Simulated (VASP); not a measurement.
Te2Pd (Merenskyite):

```
Te Pd
1.0
     4.06551    0.00000    0.00000
    -2.03276    3.52084    0.00000
     0.00000    0.00000    5.09498
Te Pd
2 1
Direct
  0.33333 0.66667 0.26768
  0.66667 0.33333 0.73232
  0.00000 0.00000 0.00000
```

The cell isn't the ideal one: a relaxed cell with its volume scaled by 1.04.

| Property | Result |
| --- | --- |
| Program | VASP 6.6.1 |
| Task | relaxation of shape and atoms at fixed volume |
| Functional | LDA |
| Potentials or basis | VASP PAW LDA potentials, release 64 (Te, Pd) |
| Cutoff | 600 eV |
| k mesh | 12 × 12 × 7 |
| Occupations | methfessel-paxton, width 0.1 eV |
| Spin | no spin polarisation |

At the start: pressure -3.6 GPa; volume 24.31 Å³/atom.

Q: Where does the relaxation end?

A: Over 3 steps the energy falls by 3.4 meV/atom; space group P-3m1 (No. 164, to 0.05 Å).

Step by step:
| step | energy change (eV) | largest force (eV/Å) | pressure (GPa) |
| --- | --- | --- | --- |
| 1 | 0.0000 | 0.2574 | -3.62 |
| 2 | -0.0061 | 0.1626 | -3.22 |
| 3 | -0.0101 | 0.0005 | -2.53 |

Final structure:
```yaml
crystal:
  lattice:
    - [4.04768, 0.00000, 0.00000]
    - [-2.02384, 3.50540, 0.00000]
    - [0.00000, 0.00000, 5.13997]
  atoms:
    - { symbol: Te, position: [0.33333, 0.66667, 0.26139] }
    - { symbol: Te, position: [0.66667, 0.33333, 0.73861] }
    - { symbol: Pd, position: [0.00000, 0.00000, 0.00000] }
```

The LDA relaxation behind this (3 atoms in its input) took 1.8 min of wall time on one MPI rank of Intel Xeon 6975P-C (Granite Rapids). The command was `mpirun -np 1 vasp_std > vasp.out`. The host was shared, so the time is rough.
